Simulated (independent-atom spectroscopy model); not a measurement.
# Data sheet for K₂Se from an independent-atom model

Density 2.308 g/cm³ (from a cell in the Crystallography Open Database); formula mass 157 g/mol; mass fractions K 49.8 %, Se 50.2 %.

**X-ray fluorescence.** Simulated primary fluorescence of a thick homogeneous sample (Sherman equation, xraylib cascade cross sections); no secondary enhancement or detector response. Only a fixed set of main lines is modelled (Kα, Kβ; from Sc Lℓ, Lη, Lα, Lβ1-4,6,15, Lγ1-3; from Gd Mα and Mβ, which are rough), and Siegbahn partners within 80 eV are merged at their weighted mean. Lines under 1 keV or 0.3 % are left out.

Conditions: 30 keV photons, incidence 90°, take-off 30° from the surface.

```csv
energy (keV),assignment,relative intensity,depth (μm)
3.313,"K Kα1,2",0.48,4.2
11.208,"Se Kα1,2",100.0,44
12.494,"Se Kβ1,3",19.6,57
12.652,Se Kβ2,1.1,59
```

The depth is the 1/e sampling depth of each line in this geometry.

**X-ray optical constants.** Calculated from Henke scattering factors for independent atoms, n = 1 − δ + iβ; rough below about 100 eV and near edges. The attenuation length counts photoabsorption alone, and no critical angle is given where β exceeds 0.3 δ.

```tsv
hν (eV)	δ	β	attenuation length (μm)	critical angle (°)
58.9	3.788e-02	4.798e-03	0.349	15.8
105	9.442e-03	6.493e-03	0.145	–
139	6.202e-03	5.117e-03	0.139	–
183.3	4.280e-03	3.484e-03	0.155	–
392.4	1.807e-03	1.511e-03	0.166	–
524.9	1.277e-03	6.276e-04	0.299	–
2293.2	7.924e-05	1.368e-05	3.14	0.721
2310	7.814e-05	1.333e-05	3.20	0.716
17479.3	1.444e-06	5.647e-08	100	0.0974
```

The total electron density is 0.637 per Å³.

**Photoelectron survey.** Simulated without chemical shifts from Dirac-Slater cross sections, dipole angular factors and TPP-2M paths; analyser transmission is flat. The TPP-2M gap parameter is set to 0, which shortens the paths if the solid is an insulator. Listed are full shells bound by more than 14 eV, with kinetic energy above 150 eV and area above 1 % of the strongest (a doublet is listed only if both partners pass the cuts on binding and kinetic energy, and then whole if its stronger partner passes 1 %); Auger lines and the 2s levels of N, O and F are left out, and shallow levels are bands in real solids.

Conditions: photon energy 1486.7 eV, 90° between source and analyser.

Peaks as binding energy (eV) (assignment, relative intensity): 18.3 (K 3p, 16.1), 34.8 (K 3s, 14.5), 54.6 (Se 3d5/2, 28.5), 55.5 (Se 3d3/2, 19.7), 160.7 (Se 3p3/2, 65.7), 166.5 (Se 3p1/2, 33.9), 229.6 (Se 3s, 32.5), 294.6 (K 2p3/2, 100.0), 297.3 (K 2p1/2, 51.2), 378.6 (K 2s, 94.8).

**Photon attenuation.** Mixture-rule values, computed from tabulated elemental coefficients (Elam et al. 2002): photoabsorption, coherent and incoherent scattering.

| hν (keV) | μ/ρ (cm²/g) | half-value layer (mm) | photo (%) | coherent (%) | incoherent (%) |
| --- | --- | --- | --- | --- | --- |
| 5 | 403.7 | 0.00744 | 99.4 | 0.6 | 0.0 |
| 15 | 64.33 | 0.0467 | 98.6 | 1.2 | 0.2 |
| 17.48 | 42.76 | 0.0702 | 98.2 | 1.5 | 0.3 |
| 29.3 | 10.38 | 0.289 | 95.8 | 3.0 | 1.2 |
| 30 | 9.719 | 0.309 | 95.6 | 3.1 | 1.3 |
| 113 | 0.3398 | 8.84 | 53.9 | 9.3 | 36.8 |
| 150 | 0.2145 | 14.0 | 36.2 | 8.7 | 55.1 |
| 255 | 0.1244 | 24.1 | 12.8 | 5.5 | 81.7 |
| 356 | 0.1003 | 30.0 | 6.1 | 3.6 | 90.3 |
| 511 | 0.08272 | 36.3 | 2.8 | 2.1 | 95.1 |
